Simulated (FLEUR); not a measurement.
**HfS2 under changes of volume**

One of the cells (23.157 Å³/atom); the others are scaled copies at fixed shape and fractional positions:

```
CELL_PARAMETERS angstrom
3.63966 0.00000 0.00000
-1.81983 3.15204 0.00000
0.00000 0.00000 6.05556
ATOMIC_POSITIONS crystal
Hf 0.00000 0.00000 0.00000
S 0.33333 0.66667 0.23605
S 0.66667 0.33333 0.76395
```

The cell is a database's computed one.

* Program: FLEUR MaX-R8.1 (later development tree)
* Functional: LDA (von Barth-Hedin)
* Potentials or basis: all-electron
* Basis: FLAPW
* Kmax: 5.44 1/bohr
* k mesh: 8 × 8 × 5
* Occupations: fermi-dirac, width 0.05 eV
* Spin: no spin polarisation

| volume (Å³/atom) | energy over the lowest point (meV/atom) | gap on the mesh (eV) |
| --- | --- | --- |
| 21.768 | 1.55 | 0.97 |
| 22.231 | 0.00 | 1.00 |
| 23.157 | 14.74 | 1.05 |
| 24.084 | 49.48 | 1.08 |
| 24.547 | ? | ? |

**Question.** What does the run at 24.547 Å³/atom give?

**Answer.** Energy over the lowest point 73.13 meV/atom; gap on the mesh 1.10 eV.

Worked out: A Birch-Murnaghan fit of order 2 (a polynomial in V^(-2/3)) to the other rows has its minimum at 22.11 Å³/atom with B0 = V·E''(V) = 104 GPa at fixed shape and positions, which overstates the stiffness. It gives 73.13 meV/atom at 24.547 Å³/atom, against the run's 73.13. A straight line through the other rows of the gap, of slope 1.09 eV per unit of ln V, extrapolates to 1.11 eV, against the run's 1.10.

Energies are extrapolated to zero smearing.

Caveats: spin-orbit coupling is left out, which moves the levels of the heavy elements; an odd mesh through Γ misses points on the zone boundary, where band edges often lie.

Cost: 5 timed runs behind this (inputs of 3 atoms) took 10 to 12 min of wall time each (median 11 min), on one thread of Arm Neoverse V1. Launch command: `inpgen -f crystal.txt -profile fastHighL; fleur_MPI`. The hosts were shared with other jobs, which can slow a run.
